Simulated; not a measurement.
Runs of the program on AgAu. The structure is hexagonal, space group P-6m2 (No. 187). The conventional cell has a = 2.935 Å, b = 2.935 Å, c = 4.697 Å, α = 90.00°, β = 90.00°, γ = 120.00°. Around Au (site symmetry -6m2) lie 6 Ag at 2.90 Å and 6 Au at 2.94 Å. Ag (site symmetry -6m2) is surrounded by 6 Au at 2.90 Å and 6 Ag at 2.94 Å. The cell comes from a database or a generator and needn't be the stable form of this composition.

```tsv
task	level	cutoff (eV)	pressure (GPa)	V0 of scaled cells (Å³/atom)	B0 (GPa)
band structure	LDA	242	-9.3	-	-
equation of state	r2SCAN	-	-	17.48	(a)
band structure	PBEsol	242	-4.9	-	-
equation of state	PBEsol	-	-	(b)	141
```

Alike in all rows: potentials or basis all-electron LAPW, scalar-relativistic; no spin polarisation; cell as given; k mesh 10 × 10 × 6; smearing fermi-dirac 0.05 eV; basis error allowed 0.001 eV/atom.

Q: Estimate the missing entries.

A: (a) 125; (b) 16.86.

Caveats: the cell was scaled at fixed shape and fractional positions, which overstates the stiffness of a crystal with free parameters, most of all of layers and chains (some runs).

Runs at the PBE level aren't shown here.

Wall-clock times with 2 atoms in the input: PBEsol band structure, 58 s; LDA band structure, 64 s; PBEsol equation of state, 4.9 min; r2SCAN equation of state, 6.3 min. They ran on one thread of Intel Xeon at 2.7 GHz. Each time covers all that its run computed. The hosts were shared with other jobs. The program was a development build.
